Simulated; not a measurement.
**SrC2: energy against volume in PBE, exact exchange and the RPA**

An exercise on one series of results from a longer session: the logs are not shown, and one member is left open.

Program: an electronic-structure code. PBE orbitals, norm-conserving pseudopotentials, plane waves. Calculated at 0 K for a non-magnetic cell.

## The cell

The cell was relaxed beforehand with r2SCAN; volume changes: +0 %, -5 %, +5 %, -10 %, +10 %.

It is tetragonal, I4/mmm (No. 139); conventional cell a = 4.101 Å, c = 6.806 Å, 19.08 Å³ an atom. Around Sr lie 10 C at 2.78–2.97 Å; around C lie 1 C at 1.25 Å.

As a file:

```xyz
3
Lattice="-2.0505 2.0505 3.4029 2.0505 -2.0505 3.4029 2.0505 2.0505 -3.4029" Properties=species:S:1:pos:R:3 pbc="T T T"
Sr    0.0000    0.0000    0.0000
C     0.0000    0.0000    2.7765
C     0.0000    0.0000    4.0294
```

Set-up of the first run:

Contents of input.yaml:

```yaml
crystal:
  lattice:
    - [-2.0504760566, 2.0504760566, 3.402930937]
    - [2.0504760566, -2.0504760566, 3.402930937]
    - [2.0504760566, 2.0504760566, -3.402930937]
  atoms:
    - { symbol: Sr, position: [0.0, 0.0, 0.0] }
    - { symbol: C, position: [0.4079583395, 0.4079583395, 0.0] }
    - { symbol: C, position: [0.5920416605, 0.5920416605, 0.0] }
kpoints:
  mp_grid: { grid: [4, 4, 4] }
hamiltonian:
  xc: pbe
  pseudopotentials: { kind: nc }
scf:
  occupations: { method: fixed }
output:
  rpa_energy:
    ecut_chi_ladder: [187, 210, 232, 258, 283]
    long_wavelength: optical_limit
  write_density: true
  write_potential: true
  elf: true
  volumetric_format: npy
basis:
  ecutwfc: 1115.666836
```

Among the steps run: The unscaled cell; Volume -5 %; Volume +5 %; Volume -10 %; Volume +10 %.

One of the session's tables, all rows but one given; the rest of the session is left out.

It belongs to the step «The three curves». Energies in meV/atom from the unscaled cell:

| volume (Å³/atom) | PBE | exact exchange | EXX+RPA | RPA correlation |
| --- | --- | --- | --- | --- |
| 17.169 | 70.8 | 93.0 | 59.4 | -33.6 |
| 18.123 | ? | ? | ? | ? |
| 19.077 | 0.0 | 0.0 | 0.0 | 0.0 |
| 20.030 | 5.1 | 0.4 | 9.3 | 8.9 |
| 20.984 | 29.6 | 23.5 | 39.4 | 15.9 |

**Question.** Estimate the row for volume (Å³/atom) = 18.123.

Worked estimate for «PBE». A straight line through the neighbours (17.169, 70.8) and (19.077, 0.0) gives 70.8 + (0.0 − 70.8) × (18.123 − 17.169) / (19.077 − 17.169) = 35.4; a parabola fitted to 3 rows on both sides gives 21.9.

The run gave: PBE: 19.6; exact exchange: 28.3; EXX+RPA: 13.5; RPA correlation: -14.7. In «PBE» the line misses by +15.8 and the parabola by +2.3.

Timing: 5 timed runs behind this (inputs of 3 atoms) needed 4.3 to 7.1 min of wall time each (median 5.7 min), on one NVIDIA H100 GPU, with 2 threads of AMD EPYC 7R13 (Zen 3). The hosts were shared, and the program was a development build.
